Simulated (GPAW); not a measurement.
Runs of GPAW 26.7.0 on Nb3Sn. Symmetry: Pm-3n, No. 223, cubic system. Conventional cell: a = 5.282 Å, b = 5.282 Å, c = 5.282 Å, α = 90.00°, β = 90.00°, γ = 90.00°. Sn (site symmetry m-3) has 12 Nb at 2.95 Å as nearest neighbours. Nb (site symmetry -4m2) is surrounded by 2 Nb at 2.64 Å and 4 Sn at 2.95 Å. 

```csv
task,level,potentials or basis,cell,optimizer,fmax,max steps,convergence,gap on the mesh (eV),pressure (GPa),V0 of scaled cells (Å³/atom),relaxed volume (Å³/atom),B0 (GPa)
equation of state,PBE,"GPAW PAW data sets (gpaw-data 1.2.1), pw",as given,-,-,-,-,-,-,18.70,-,(a)
relaxation of cell and atoms,PBEsol+D3,"PAW data sets generated in the run's folder for this functional, pw",relaxed,BFGS,0.02 eV/Å,60,density=1e-05 forces=0.0001,none,0.0,-,17.55,-
relaxation of cell and atoms,PBEsol+D4,"PAW data sets generated in the run's folder for this functional, pw",relaxed,BFGS,0.02 eV/Å,60,density=1e-05 forces=0.0001,none,0.2,-,17.84,-
equation of state,LDA,"the program's PAW data sets (release 1.2.1) made for this functional, pw",as given,-,-,-,-,-,-,(b),-,184
relaxation of cell and atoms,PBEsol+D3(BJ)+ATM,"PAW data sets generated in the run's folder for this functional, pw",relaxed,BFGS,0.02 eV/Å,60,density=1e-05 forces=0.0001,none,0.0,-,17.53,-
relaxation of cell and atoms,PBEsol+D3(BJ),"PAW data sets generated in the run's folder for this functional, pw",relaxed,BFGS,0.02 eV/Å,60,density=1e-05 forces=0.0001,none,0.0,-,17.42,-
relaxation of cell and atoms,PBEsol,"PAW data sets generated in the run's folder for this functional, pw",relaxed,BFGS,0.02 eV/Å,60,density=1e-05 forces=0.0001,none,0.1,-,18.05,-
```

Alike in all rows: no spin polarisation; k mesh 4 × 4 × 4; cutoff (eV) 600; smearing fermi-dirac 0.05 eV.

Problem. Fill in the values left out.

Solution. (a) 161; (b) 17.65.

Caveats: the real-space grid changes only in steps as the cell moves (some runs); pairwise dispersion overbinds metals, which lowers pressure and volume (some runs).

A k mesh can miss the band edges, and the runs leave out spin-orbit coupling on Nb, Sn.

A gap of «none» marks a metal or a gap under the smearing width.

Not every run made on this cell is shown here.

Cost: 7 timed runs behind this (inputs of 8 atoms) took 3.8 to 13 min of wall time each (median 5.4 min), on one thread of Arm Neoverse V1 or Arm Neoverse V2. Among them: PBEsol cell relaxation, 3.8 min; PBEsol+D4 cell relaxation, 4.2 min; PBEsol+D3(BJ) cell relaxation, 5.3 min; PBEsol+D3 cell relaxation, 5.4 min; LDA equation of state, 13 min; PBE equation of state, 13 min. Each time covers all that its run computed. The hosts were shared with other jobs.
